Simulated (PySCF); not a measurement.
Runs of PySCF 2.14.0 on SiF4. The typed cell holds 5 atoms: a = 4.642 Å, b = 4.656 Å, c = 4.670 Å, α = 108.49°, β = 109.41°, γ = 110.07°. 

| task | level | conv_tol | max_cycle | exxdiv | share of exact exchange | three-centre integrals | gap on the mesh (eV) |
| --- | --- | --- | --- | --- | --- | --- | --- |
| atomic charges | PBE0 form with 5 % exact exchange | 1e-07 Ha | 60 | ewald | 0.05 | - | 7.21 |
| atomic charges | PBE0 form with 50 % exact exchange | 1e-07 Ha | 60 | ewald | 0.5 | read from an earlier run's file | 12.90 |
| atomic charges | PBE0 form with 100 % exact exchange | 1e-07 Ha | 60 | ewald | 1 | read from an earlier run's file | 19.36 |
| atomic charges | PBE0 form with 10 % exact exchange | 1e-07 Ha | 60 | ewald | 0.1 | read from an earlier run's file | (a) |
| atomic charges | PBE0 form with 35 % exact exchange | 1e-07 Ha | 60 | ewald | 0.35 | read from an earlier run's file | (c) |
| atomic charges | PBE0 form with 25 % exact exchange | 1e-07 Ha | 60 | ewald | 0.25 | read from an earlier run's file | 9.72 |
| atomic charges | PBE0 form with 15 % exact exchange | 1e-07 Ha | 60 | ewald | 0.15 | read from an earlier run's file | (b) |
| atomic charges | PBE0 form with 75 % exact exchange | 1e-07 Ha | 60 | ewald | 0.75 | read from an earlier run's file | 16.12 |

Alike in all rows: potentials or basis gth-dzvp/gth-pbe (potentials made for PBE); no spin polarisation; cell as given; k mesh 2 × 2 × 2; smearing fixed; the mesh is coarse, so values aren't converged.

Problem. Estimate the missing entries.

Solution. (a) 7.83; (b) 8.46; (c) 10.98.

Caveats: all runs use coarse meshes; on so small a mesh gaps with full-range exact exchange can be off by tenths of an eV to over 1 eV; the default atom-centred grid shifts energies of crystals by up to some 10 meV an atom and pressures by some 0.5 GPa; the basis of atomic orbitals isn't converged, which shifts pressures, moduli and gaps.

A k mesh can miss the band edges.

Cost: 8 timed runs behind this (inputs of 5 atoms) needed 51 s to 1.9 min of wall time each (median 64 s), on 4 threads of Intel Xeon at 2.7 GHz. The hosts were shared with other jobs, which can slow a run.
